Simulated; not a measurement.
A plane-wave DFT run (scalar-relativistic PAW potentials unless the input names others): input and command.

```yaml
crystal:
  lattice:
    - [4.4609390841, 0.0, 0.0]
    - [-2.2304695421, 3.8632865716, 0.0]
    - [0.0, 0.0, 26.2846830198]
  atoms:
    - { symbol: W, position: [0.6666666667, 0.3333333333, 0.3233822525] }
    - { symbol: W, position: [0.3333333333, 0.6666666667, 0.3580254466] }
    - { symbol: W, position: [0.0, 0.0, 0.3926686408] }
    - { symbol: W, position: [0.6666666667, 0.3333333333, 0.4273118349] }
    - { symbol: W, position: [0.3333333333, 0.6666666667, 0.461660617] }
    - { symbol: W, position: [0.0, 0.0, 0.494940594] }
    - { symbol: W, position: [0.6666666667, 0.3333333333, 0.5330808603] }
    - { symbol: W, position: [0.3333333333, 0.6666666667, 0.5662499438] }
    - { symbol: W, position: [0.0, 0.0, 0.5913746377] }
    - { symbol: Si, position: [0.0, 0.0, 0.6840079388] }
basis:
  ecutwfc: 420
kpoints:
  mp_grid: { grid: [9, 9, 1] }
hamiltonian:
  xc: pbesol
  pseudopotentials: { kind: nc }
scf:
  occupations: { method: gaussian, width: 0.1 }
  max_iter: 80
output:
  forces: true
  eigenvalues: true
efield:
  axis: 3
  dipole_correction: true
  ramp_width: 0.04
magnetization:
  spin_polarized: true
  spin_orbit: true
```

```bash
dft run input.yaml --threads 2 --pin off --max-ram 5120MiB --backend cpu --events-out ev --progress --plain --runs-dir out
```

**Question.** Will this input run?

**Answer.** The program refuses it, because of spin-orbit coupling on scalar files and without noncollinear: true (magnetization: not typed → {"spin_polarized": true, "spin_orbit": true}; hamiltonian.pseudopotentials: not typed → {"kind": "nc"}). Without those keys it is accepted.

Abridged log:
```
Error: 2 input errors — fix all and re-run
  1. inconsistent input (magnetization.spin_orbit, magnetization.noncollinear): true requires noncollinear: true — spin–orbit coupling acts on 2-spinor wavefunctions; set both flags
  2. inconsistent input (magnetization.spin_orbit, hamiltonian.pseudopotentials.kind): true requires a fully-relativistic hamiltonian.pseudopotentials.kind (nc_fr or paw_fr), or kind: all_electron without datasets and paw, which then solves Dirac's equation on LAPW. paw_fr resolves this project's PAW files (source: dft) by j as it reads them
```